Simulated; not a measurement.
CdTe: equation of state with r2SCAN0

CdTe:

```xyz
2
Lattice="0.0000 3.2050 3.2050 3.2050 0.0000 3.2050 3.2050 3.2050 0.0000" Properties=species:S:1:pos:R:3 pbc="T T T"
Te    4.8075    4.8075    4.8075
Cd    0.0000    0.0000    0.0000
```

```yaml
Program: an electronic-structure code
Task: equation of state
Functional: r2SCAN0
Potentials_or_basis: built-in PAW
Cutoff: 500 eV
Density_cutoff: 2000 eV
k_mesh: 4 × 4 × 4
Occupations: fermi-dirac, width 0.05 eV
Spin: no spin polarisation
```

```yaml
Equilibrium_volume: "34.94 Å³/atom (rough: see the caveat)"
Bulk_modulus: 42 GPa (rough)
```

Energy against volume, from the lowest point:
| volume (Å³/atom) | energy (meV/atom) |
| --- | --- |
| 30.947 | 76.19 |
| 31.605 | 51.04 |
| 32.263 | 31.60 |
| 32.922 | 17.32 |
| 33.580 | 7.57 |
| 34.239 | 1.90 |
| 34.897 | 0.00 |

All runs of the series together: 2.5 min on 2 threads of Arm Neoverse V1 (shared host).

Caveat: the k mesh is coarse (spacing up to 0.42 Å⁻¹), so the values aren't converged, least of all with exact exchange; the minimum lies near or beyond the end of the volumes run; the PAW data sets were made with another functional, which shifts forces and pressure a little. Spin-orbit coupling is left out, which matters for the levels of Te.
